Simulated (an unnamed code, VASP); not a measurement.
## GaP in VASP and in the unnamed code

Contents of POSCAR:

```
GaP
1.0
    3.8417188846      0.0000000000      0.0000000000
   -1.9208594423      3.3270261483      0.0000000000
    0.0000000000      0.0000000000      6.3329327300
Ga P
2 2
Direct
    0.3333333333      0.6666666667      0.0000544900
    0.6666666667      0.3333333333      0.5000544900
    0.3333333333      0.6666666667      0.3739455100
    0.6666666667      0.3333333333      0.8739455100
```

Contents of INCAR.step1:

```
PREC     = Accurate       # precision mode
ENCUT    = 600            # plane-wave cutoff, eV
EDIFF    = 1E-8           # SCF threshold, eV
ISMEAR   = -1             # smearing method
SIGMA    = 0.05           # smearing width, eV
LREAL    = F              # projectors in reciprocal space
LASPH    = T              # aspherical terms in the spheres
NELM     = 100            # most SCF steps
ALGO     = Fast           # electronic algorithm
ISIF     = 3              # what is computed and relaxed
LWAVE    = F              # write WAVECAR
LCHARG   = F              # write CHGCAR
GGA      = CA             # functional
IBRION   = 2              # ionic algorithm
NSW      = 40             # ionic steps
EDIFFG   = -0.002         # ionic threshold
```

Contents of INCAR.step2:

```
PREC     = Accurate       # precision mode
ENCUT    = 600            # plane-wave cutoff, eV
EDIFF    = 1E-8           # SCF threshold, eV
ISMEAR   = -1             # smearing method
SIGMA    = 0.05           # smearing width, eV
LREAL    = F              # projectors in reciprocal space
LASPH    = T              # aspherical terms in the spheres
NELM     = 100            # most SCF steps
ALGO     = Fast           # electronic algorithm
ISIF     = 3              # what is computed and relaxed
LWAVE    = F              # write WAVECAR
LCHARG   = F              # write CHGCAR
GGA      = CA             # functional
IBRION   = 6              # ionic algorithm
NFREE    = 2            
POTIM    = 0.015          # step
NSW      = 1              # ionic steps
```

File KPOINTS:

```
regular mesh
0
Gamma
  6 6 3
```

File input.yaml:

```yaml
crystal:
  lattice:
    - [3.8417188846, 0.0, 0.0]
    - [-1.9208594423, 3.3270261483, 0.0]
    - [0.0, 0.0, 6.33293273]
  atoms:
    - { symbol: Ga, position: [0.3333333333, 0.6666666667, 5.449e-05] }
    - { symbol: Ga, position: [0.6666666667, 0.3333333333, 0.50005449] }
    - { symbol: P, position: [0.3333333333, 0.6666666667, 0.37394551] }
    - { symbol: P, position: [0.6666666667, 0.3333333333, 0.87394551] }
hamiltonian:
  xc: lda
  pseudopotentials: { kind: paw }
kpoints:
  mp_grid: { grid: [6, 6, 3] }
scf:
  occupations: { method: fixed }
output:
  forces: true
  stress: true
elastic:
  mode: relaxed_ion
  stencil: two_point
```

Measurements of this composition are mostly on another form, of space group No. 216.

Alike in both runs: task elastic constants; functional LDA; k mesh 6 × 6 × 3; no spin polarisation.

|  | VASP | unnamed code |
| --- | --- | --- |
| version | VASP 6.6.1 | unnamed code |
| potentials or method | VASP PAW LDA potentials, release 64 (Ga_d, P) | unnamed-code PAW |
| plane-wave cutoff (eV) | 600 | 420 |
| occupations | fermi-dirac, width 0.05 eV | fixed |
| valence electrons in the cell | 36 | 36 |

```csv
,VASP,unnamed code,unnamed code less VASP
elastic constant that differs most (GPa),201,182,-18.8
Voigt bulk modulus (GPa),90,77,-12.2
```

Caveats: odd divisions of the mesh miss points on the zone boundary, where band edges often lie, so the gap on the mesh can be too wide (unnamed code); the PAW data sets come from PBE, with cores solved anew for the run's functional, which leaves a small shift of forces and pressure (unnamed code).

Run times:

- unnamed code: 143 s of wall time on 2 threads of an AMD EPYC (Zen 3), started by `dft run input.yaml --threads 2 --pin off --max-ram 5632MiB --backend cpu --events-out ev --progress --plain --runs-dir out`.

Each run was timed once on a host shared with other jobs, which can slow it. The unnamed code's time covers its whole relaxation, of 23 steps. The unnamed code was a development build. These times show the scale of the cost.
